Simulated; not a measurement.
Computed properties of CsCl (Fm-3m)

All numbers come from a plane-wave code. Non-magnetic throughout; all numbers are computed.

Structure: CsCl (Fm-3m) from a database of computed structures, at its r2SCAN minimum. It is cubic, Fm-3m (No. 225); a = 7.004 Å in the conventional setting, 42.95 Å³ an atom. Cs has 6 Cl at 3.50 Å; Cl has 6 Cs at 3.50 Å.

```xyz
2
Lattice="0.0000 3.5021 3.5021 3.5021 0.0000 3.5021 3.5021 3.5021 0.0000" Properties=species:S:1:pos:R:3 pbc="T T T"
Cs    0.0000    0.0000    0.0000
Cl    3.5021    3.5021    3.5021
```

Relaxed lattice by functional, symmetry kept:
```
functional  k mesh  a (Å)  volume (Å³/atom)
       PBE   6×6×6  7.075             44.27
    r2SCAN   6×6×6  7.004             42.95
    PBEsol   6×6×6  6.900             41.06
       LDA   6×6×6  6.737             38.23
     HSE06   4×4×4  7.040             43.62
```

Gaps on the r2SCAN cell, each the least over its mesh and the special points:

| level | k mesh | gap (eV) | kind | edges | least direct gap (eV) | rough cost |
| --- | --- | --- | --- | --- | --- | --- |
| LDA | 6×6×6 | 4.49 | indirect | X → Γ | 4.51 | 1.7 core-seconds |
| PBE | 6×6×6 | 4.93 | indirect | X → Γ | 4.95 | 3 core-seconds |
| PBE+SOC | 6×6×6 | 4.85 | indirect | X → Γ | 4.89 | 9 core-seconds |
| r2SCAN | 6×6×6 | 5.49 | indirect | X → Γ | 5.51 | 5 core-seconds |
| r2SCANh | 4×4×4 | 6.16 | indirect | X → Γ | 6.19 | 80 core-seconds |
| HSE06 | 4×4×4 | 6.17 | indirect | X → Γ | 6.20 | 70 core-seconds |
| HSE06+SOC | 4×4×4 | 6.09 | indirect | X → Γ | 6.14 | 5 core-minutes |
| DDH-PBE0 | 4×4×4 | 8.25 | indirect | X → Γ | 8.29 | 80 core-seconds |
| PBE0 | 4×4×4 | 6.91 | indirect | X → Γ | 6.94 | 70 core-seconds |
| G0W0@PBE (256 empty bands, 120 eV, 4×4×4) | 4×4×4 | 7.36 | – | X → Γ (mesh) | – | 70 core-seconds |
| G0W0@PBE (636 empty bands, 220 eV, 4×4×4) | 4×4×4 | 7.51 | – | X → Γ (mesh) | – | 12 core-minutes |

PBE: smearing of 0.02 eV; the others have fixed occupations.
Wave cutoffs: 420 eV, 500 eV (r2SCAN, r2SCANh). Set aside, since their points miss a band edge that the other levels read or their mesh is too coarse: LC-ωPBE.
The G0W0 gap is PBE's gap over the path plus the quasiparticle shift read on the mesh. G0W0 here is at a finite number of bands, screening cutoff and k mesh, not at the basis limit.
Costs come from shared machines and give only the order; PBE's includes the band path. The runs had 2 threads of Arm Neoverse V1 (shared host).

With HSE06 the valence top lies at X and the conduction bottom at Γ, 6.17 eV higher; the smallest vertical gap, at Γ, is 6.20 eV. Spin-orbit coupling changes the PBE gap by -0.07 eV, to 4.85 eV; at Γ the threefold valence level splits into a fourfold and a twofold level 0.16 eV apart, the fourfold one on top. Spin-orbit coupling changes the HSE06 gap by -0.08 eV, to 6.09 eV; at Γ the threefold valence level splits into a fourfold and a twofold level 0.18 eV apart, the fourfold one on top.

r2SCAN covers 45 % of the step from PBE to HSE06, while HSE06 needs about 14 times r2SCAN's cost (on a coarser mesh). For gaps to 0.1 eV, spin-orbit coupling (up to 0.08 eV here) is at the margin. Direct and least gap lie within 0.04 eV at some levels, so the kind of gap isn't settled.

r2SCAN (ground state on 6×6×6): ε∞: 2.32 in all directions. Born charges, averaged over directions: Cs +1.23, Cl -1.23 e. PBE (ground state on 6×6×6): The clamped-ion dielectric constant comes out as 2.40 in all directions. Born charges, averaged over directions: Cs +1.25, Cl -1.25 e.

On the PBEsol cell (a = 6.900 Å), with PBEsol: The optical mode at Γ lies at 97 cm⁻¹ without the longitudinal term. With the long-range field the highest mode reaches 152 cm⁻¹. ε∞: 2.50 in all directions. With the ions relaxed, ε⁰ is 6.1 in all directions. Born charges, averaged over directions: Cs +1.26, Cl -1.26 e.

Only the levels marked +SOC include spin-orbit coupling.

The meshes of the hybrids are coarse, so their gaps aren't converged to the digits shown.
